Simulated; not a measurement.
**Eu: the effect of functional**

Crystal: Eu.

```xyz
1
Lattice="-2.3030 2.3030 2.3030 2.3030 -2.3030 2.3030 2.3030 2.3030 -2.3030" Properties=species:S:1:pos:R:3 pbc="T T T"
Eu    0.0000    0.0000    0.0000
```

Alike in all runs:

| Property | Result |
| --- | --- |
| Program | unnamed code |
| Task | band structure |
| Potentials or basis | all-electron LAPW, scalar-relativistic |
| Basis error allowed | 0.001 eV/atom |
| k mesh | 8 × 8 × 8 |
| Occupations | fermi-dirac, width 0.05 eV |
| Spin | collinear spin, ferromagnetic start |
| Starting moments | [7.0] μB |

Question: One run gave: pressure -1.1 GPa; moment 7.75 μB. Which functional did it use?
A. r2SCAN
B. PBE
C. PBEsol
D. LDA

Answer: A.

```csv
functional,cutoff,pressure (GPa),moment (μB)
PBEsol,157 eV (chosen from the basis error),-2.5,7.37
LDA,158 eV (chosen from the basis error),-3.5,7.29
r2SCAN,157 eV (chosen from the basis error),-1.1,7.75
PBE,157 eV (chosen from the basis error),-1.5,7.36
```

Caveats: an open f shell can end in a state above the lowest.

Wall-clock times: LDA band structure, 3 s; PBE band structure, 3.3 s; PBEsol band structure, 3.4 s; r2SCAN band structure, 8.5 s. They ran on 2 threads of AMD EPYC 9R45 (Zen 5). Each time covers all that its run computed. The hosts were shared with other jobs. The program was a development build.
